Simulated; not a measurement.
**SiO2: a single-point run**

The task is a single point on SiO2 that gives the gradients at the nuclei.

Method: DFT, PBE, plane-wave PAW, default files, scalar-relativistic.

## (1) The system as given

It takes space group I4/mmm (No. 139, tetragonal). The conventional cell has a = 13.034 Å, b = 13.034 Å, c = 5.248 Å, α = 90.00°, β = 90.00°, γ = 90.00°. Around Si (site symmetry m) lie 4 O at 1.61 Å. O (site symmetry 2) has 2 Si at 1.61 Å as nearest neighbours. Around O (site symmetry m2m) lie 2 Si at 1.61 Å.

Coordinates:

```cif
data_structure
_symmetry_space_group_name_H-M 'I4/mmm'
_symmetry_Int_Tables_number 139
_cell_length_a 13.0341
_cell_length_b 13.0341
_cell_length_c 5.2481
_cell_angle_alpha 90.000
_cell_angle_beta 90.000
_cell_angle_gamma 90.000
_cell_volume 891.58
loop_
_atom_site_label
_atom_site_type_symbol
_atom_site_symmetry_multiplicity
_atom_site_Wyckoff_symbol
_atom_site_fract_x
_atom_site_fract_y
_atom_site_fract_z
_atom_site_occupancy
Si1 Si 16 l 0.88130 0.71021 0.50000 1
O1 O 16 k 0.85715 0.64285 0.25000 1
O2 O 8 j 0.00000 0.74304 0.50000 1
O3 O 8 h 0.81326 0.81326 0.50000 1
```

## (2) Running it

File input.yaml:

```yaml
crystal:
  lattice:
    - [-6.51702593, 6.51702593, 2.624035535]
    - [6.51702593, -6.51702593, 2.624035535]
    - [6.51702593, 6.51702593, -2.624035535]
  atoms:
    - { symbol: Si, position: [0.21021096, 0.38130185, 0.59151281] }
    - { symbol: Si, position: [0.38130185, 0.78978904, 0.17109089] }
    - { symbol: Si, position: [0.61869815, 0.21021096, 0.82890911] }
    - { symbol: Si, position: [0.78978904, 0.38130185, 0.17109089] }
    - { symbol: Si, position: [0.21021096, 0.61869815, 0.82890911] }
    - { symbol: Si, position: [0.78978904, 0.61869815, 0.40848719] }
    - { symbol: Si, position: [0.38130185, 0.21021096, 0.59151281] }
    - { symbol: Si, position: [0.61869815, 0.78978904, 0.40848719] }
    - { symbol: O, position: [0.89285334, 0.10714666, 0.5] }
    - { symbol: O, position: [0.10714666, 0.60714666, 0.21429332] }
    - { symbol: O, position: [0.39285334, 0.89285334, 0.78570668] }
    - { symbol: O, position: [0.60714666, 0.39285334, 0.5] }
    - { symbol: O, position: [0.10714666, 0.89285334, 0.5] }
    - { symbol: O, position: [0.89285334, 0.39285334, 0.78570668] }
    - { symbol: O, position: [0.60714666, 0.10714666, 0.21429332] }
    - { symbol: O, position: [0.39285334, 0.60714666, 0.5] }
    - { symbol: O, position: [0.24303649, 0.5, 0.74303649] }
    - { symbol: O, position: [0.5, 0.75696351, 0.25696351] }
    - { symbol: O, position: [0.5, 0.24303649, 0.74303649] }
    - { symbol: O, position: [0.75696351, 0.5, 0.25696351] }
    - { symbol: O, position: [0.31326444, 0.31326444, 0.62652888] }
    - { symbol: O, position: [0.31326444, 0.68673556, 0.0] }
    - { symbol: O, position: [0.68673556, 0.31326444, 0.0] }
    - { symbol: O, position: [0.68673556, 0.68673556, 0.37347112] }
kpoints:
  mp_grid: { grid: [5, 5, 5] }
scf:
  occupations: { method: fermi_dirac, width: 0.02 }
  max_iter: 100
hamiltonian:
  xc: pbe
  pseudopotentials: { kind: paw }
output:
  forces: true
  stress: true
  populations: true
  efg: { quadrupole_moments_barn: { O: -0.02558 }, contact_densities: true }
basis:
  ecutwfc: "50 eV"
```

Command:

```sh
$ dft run input.yaml --threads 1 --pin off --max-ram 2560MiB --backend cpu --events-out ev --progress --plain --runs-dir out
```

**Question.** How will this run end, and is anything wrong with its input?

The run converged and reported no error, with warnings (cutoff below recommended). It gives a pressure of 150 GPa and a largest force of 16.0 eV/Å, which is large; a structure far from rest gives such values too, whatever the setting.

Look at the input: basis.ecutwfc is 50 eV. The cutoff lies far under what these potentials need. The potentials' recommended cutoff is 420 eV.

The test: delete basis.ecutwfc (the default then holds).

Time and hardware: of two timed runs behind this (inputs of 24 atoms), the shorter took 4 s of wall time and the longer 39 s, on one thread of Intel Xeon 6975P-C (Granite Rapids). The hosts were shared, so the times are rough. The program was a development build.
